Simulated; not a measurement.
**Calculated electric field gradients for MgB12C2**

The cell is a computed structure from the Materials Project (it need not be an observed phase), atoms as given.

```
Mg B C
1.0
    -2.80215    4.90347    3.95907
     2.80215   -4.90347    3.95907
     2.80215    4.90347   -3.95907
Mg B C
2 24 4
Direct
  0.61278 0.36278 0.25000
  0.38722 0.63722 0.75000
  0.03300 0.20840 0.34532
  0.08772 0.18139 0.90634
  0.59645 0.99900 0.27449
  0.63692 0.79160 0.32460
  0.96700 0.31232 0.17540
  0.36308 0.20840 0.67540
  0.22451 0.99900 0.90255
  0.91228 0.81861 0.09366
  0.96700 0.79160 0.65468
  0.81221 0.97929 0.83293
  0.77549 0.00100 0.09745
  0.35364 0.02071 0.33293
  0.36308 0.68768 0.15468
  0.22495 0.81861 0.40634
  0.77549 0.67804 0.77449
  0.03300 0.68768 0.82460
  0.22451 0.32196 0.22551
  0.59645 0.32196 0.59745
  0.40355 0.67804 0.40255
  0.77505 0.18139 0.59366
  0.18779 0.02071 0.16707
  0.40355 0.00100 0.72551
  0.64636 0.97929 0.66707
  0.63692 0.31232 0.84532
  0.20906 0.37093 0.83813
  0.96719 0.62907 0.33813
  0.03281 0.37093 0.66187
  0.79094 0.62907 0.16187
```

Sites (sets of like atoms) are named by element and the number of their first atom in this list.

All values are calculated (DFT, r2SCAN, plane waves and PAW, scalar-relativistic, 500 eV cutoff, Γ-centred 7×7×7 k-points, Fermi–Dirac smearing 0.05 eV), not measured.

V_zz is the principal component of the electric field gradient with the largest magnitude, η = (V_xx − V_yy)/V_zz and C_Q = eQV_zz/h. Directions are in the Cartesian axes of the cell vectors above, for the atom listed; none is given where the gradient is under 0.02 or η is above 0.95.

Q: Which values are expected at the nuclei?

A: 

```
site  first atom                                             first shell  V_zz (10²¹ V/m²)     η  direction of V_zz (x, y, z)
  Mg           1  2 C at 2.28 Å, 12 B at 2.58–2.64 Å; also 2 B at 2.83 Å              1.07  0.53               1.00 0.00 0.00
  B3           3  1 C at 1.66 Å, 5 B at 1.76–1.86 Å; also 1 Mg at 2.58 Å             -0.64  0.54              0.87 0.40 -0.28
  B4           4                       1 C at 1.64 Å, 5 B at 1.75–1.80 Å             -0.61  0.64              0.00 -0.24 0.97
  B5           5            6 B at 1.73–1.81 Å; also 2 Mg at 2.59–2.64 Å             -0.64  0.46             -0.45 -0.04 0.89
 B12          12            6 B at 1.63–1.76 Å; also 3 Mg at 2.83–3.06 Å             -1.51  0.09               0.00 1.00 0.10
   C          27       3 B at 1.64–1.66 Å, 1 C at 1.73 Å, 1 Mg at 2.28 Å              2.61  0.02               0.00 1.00 0.05
```

At B3 and B4 V_zz points along its shortest bond, to C (within 10°) in each case. At B12 V_zz points along its shortest bond, to B (within 6°). At C V_zz points along its one bond to C (within 3°).

Run time: the run behind this (30 atoms in its input) needed 4.4 min of wall time on one thread of Intel Xeon Platinum 8259CL (Skylake/Cascade Lake). Command: `dft run input.yaml --threads 1 --pin off --max-ram 2560MiB --backend cpu --events-out ev --progress --plain --runs-dir out`. The host was shared, and the program was a development build.
